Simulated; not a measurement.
# Migration of H in ZrSi

All numbers below come from an electronic-structure code, DFT PBE, scalar-relativistic, plane waves, PAW. Settings: 420 eV cutoff, 3×3×3 k-mesh, Gaussian smearing of 0.10 eV, no spin polarisation.

In a supercell of 24 host sites, interstitial H hops to an equivalent place, moving 2.67 Å between the relaxed ends. Climbing-image nudged elastic band at fixed cell with images 0 (start) to 4 (end), the path measured over all atoms, converged to 0.05 eV/Å; the order of the saddle wasn't checked, and the small cell leaves errors of about a tenth of an eV. Zero-point motion and tunnelling, which matter for H, are left out. At the top the atom squeezes straight between two others, where symmetry can hold a band on a ridge, so a bent path, such as one by way of a neighbouring hole, may have a much lower barrier.

Command:

```bash
dft run input.yaml --threads 4 --pin off --max-ram 10240MiB --backend cpu --events-out ev --progress --plain --runs-dir out
```

Input:

```yaml
crystal:
  lattice:
    - [-5.6573052786, -4.9807332353, 0.0]
    - [5.6573052786, -4.9807332353, 0.0]
    - [0.0, 0.0, 7.5401892016]
  atoms:
    - { symbol: Zr, position: [0.3554318183, 0.3543222106, 0.3749509147] }
    - { symbol: Zr, position: [0.355433548, 0.354340553, 0.8750519264] }
    - { symbol: Zr, position: [0.6880673487, 0.0214009973, 0.3735526062] }
    - { symbol: Zr, position: [0.6880596611, 0.0213962387, 0.8764337156] }
    - { symbol: Zr, position: [0.0209877659, 0.6887709957, 0.3749544504] }
    - { symbol: Zr, position: [0.021005164, 0.6887756031, 0.8750465183] }
    - { symbol: Zr, position: [0.6451830052, 0.6490273838, 0.1249971413] }
    - { symbol: Zr, position: [0.6449238522, 0.6455386925, 0.6249956035] }
    - { symbol: Zr, position: [0.9779892556, 0.3113118219, 0.1249995202] }
    - { symbol: Zr, position: [0.9780475451, 0.3113647873, 0.6250130509] }
    - { symbol: Zr, position: [0.3156855817, 0.9785221376, 0.1249976782] }
    - { symbol: Zr, position: [0.3122093988, 0.9782525557, 0.6249913868] }
    - { symbol: Si, position: [0.079991709, 0.0790812818, 0.3756105791] }
    - { symbol: Si, position: [0.0800050979, 0.0790891787, 0.8743966312] }
    - { symbol: Si, position: [0.4075494411, 0.7408810895, 0.3786732388] }
    - { symbol: Si, position: [0.4075349812, 0.7408698537, 0.8713320112] }
    - { symbol: Si, position: [0.7457523906, 0.4133238581, 0.375609959] }
    - { symbol: Si, position: [0.745762584, 0.4133391735, 0.8743978324] }
    - { symbol: Si, position: [0.928691979, 0.9230081175, 0.1250004798] }
    - { symbol: Si, position: [0.9213566702, 0.9214674057, 0.6250054712] }
    - { symbol: Si, position: [0.2544920716, 0.5878312863, 0.1250178172] }
    - { symbol: Si, position: [0.2518077415, 0.5851420452, 0.6249941076] }
    - { symbol: Si, position: [0.5896665139, 0.2620281856, 0.1250010997] }
    - { symbol: Si, position: [0.5881342261, 0.2546842044, 0.6250072835] }
    - { symbol: H, position: [0.58379157, 0.9171660396, 0.1249830978] }
basis:
  ecutwfc: 420
  xc_grid: 2
kpoints:
  mp_grid: { grid: [3, 3, 3], shift: [0.0, 0.0, 0.0] }
hamiltonian:
  xc: pbe
scf:
  occupations: { method: gaussian, width: 0.1 }
output:
  forces: true
neb:
  images: 3
  f_tol: 0.05
  max_iterations: 70
  order_check: false
  final_atoms:
    - { symbol: Zr, position: [0.3550761478, 0.3544613075, 0.3750043965] }
    - { symbol: Zr, position: [0.3548169948, 0.3509726162, 0.8750028587] }
    - { symbol: Zr, position: [0.6877906012, 0.0217474443, 0.3750086132] }
    - { symbol: Zr, position: [0.6843144183, 0.0214778624, 0.8750023218] }
    - { symbol: Zr, position: [0.0219524549, 0.6886352127, 0.3749869491] }
    - { symbol: Zr, position: [0.0220107444, 0.6886881781, 0.8750004798] }
    - { symbol: Zr, position: [0.644566452, 0.645659447, 0.1249480736] }
    - { symbol: Zr, position: [0.6445681817, 0.6456777894, 0.6250490853] }
    - { symbol: Zr, position: [0.978994836, 0.3112243969, 0.1249534817] }
    - { symbol: Zr, position: [0.9790122341, 0.3112290043, 0.6250455496] }
    - { symbol: Zr, position: [0.3119403389, 0.9786037613, 0.1235662844] }
    - { symbol: Zr, position: [0.3119326513, 0.9785990027, 0.6264473938] }
    - { symbol: Si, position: [0.0786433298, 0.0785325943, 0.3749945288] }
    - { symbol: Si, position: [0.071308021, 0.0769918825, 0.8749995202] }
    - { symbol: Si, position: [0.4118657739, 0.7453157956, 0.3749927165] }
    - { symbol: Si, position: [0.4103334861, 0.7379718144, 0.8749989003] }
    - { symbol: Si, position: [0.7481922585, 0.4148579548, 0.3750058924] }
    - { symbol: Si, position: [0.7455079284, 0.4121687137, 0.8749821828] }
    - { symbol: Si, position: [0.9199949021, 0.9209108213, 0.1256033688] }
    - { symbol: Si, position: [0.920008291, 0.9209187182, 0.6243894209] }
    - { symbol: Si, position: [0.254237416, 0.5866608265, 0.1256021676] }
    - { symbol: Si, position: [0.2542476094, 0.5866761419, 0.624390041] }
    - { symbol: Si, position: [0.5924650188, 0.2591301463, 0.1286679888] }
    - { symbol: Si, position: [0.5924505589, 0.2591189105, 0.6213267612] }
    - { symbol: H, position: [0.41620843, 1.0828339604, -0.1249830978] }
```

Course of the band:

```
iteration largest band force (eV/Å) climbing image energies over image 0 (eV)
        1                      1.375            none  0.000 0.584 1.174 0.584 0.000
        2                      0.842            none  0.000 0.617 1.095 0.617 0.000
        3                      0.083               2  0.000 0.491 0.921 0.491 0.000
        4                      0.038               2  0.000 0.489 0.918 0.489 0.000
```

Final band:

| image | path (Å) | E − E(0) (eV) | H x (Å) | H y (Å) | H z (Å) | force on H (eV/Å) |
| --- | --- | --- | --- | --- | --- | --- |
| 0 | 0.00 | 0.000 | 1.886 | -7.476 | 0.942 | 0.00 |
| 1 | 0.66 | 0.489 | 2.342 | -7.461 | 0.462 | 1.04 |
| 2 | 1.33 | 0.918 | 2.829 | -7.471 | 0.000 | 0.00 |
| 3 | 1.99 | 0.489 | 3.315 | -7.482 | -0.462 | 1.04 |
| 4 | 2.65 | 0.000 | 3.771 | -7.466 | -0.942 | 0.00 |

Barrier 0.92 eV. It took 6.8 min on 4 threads of Arm Neoverse V2 (shared host), peak memory 3.1 GiB.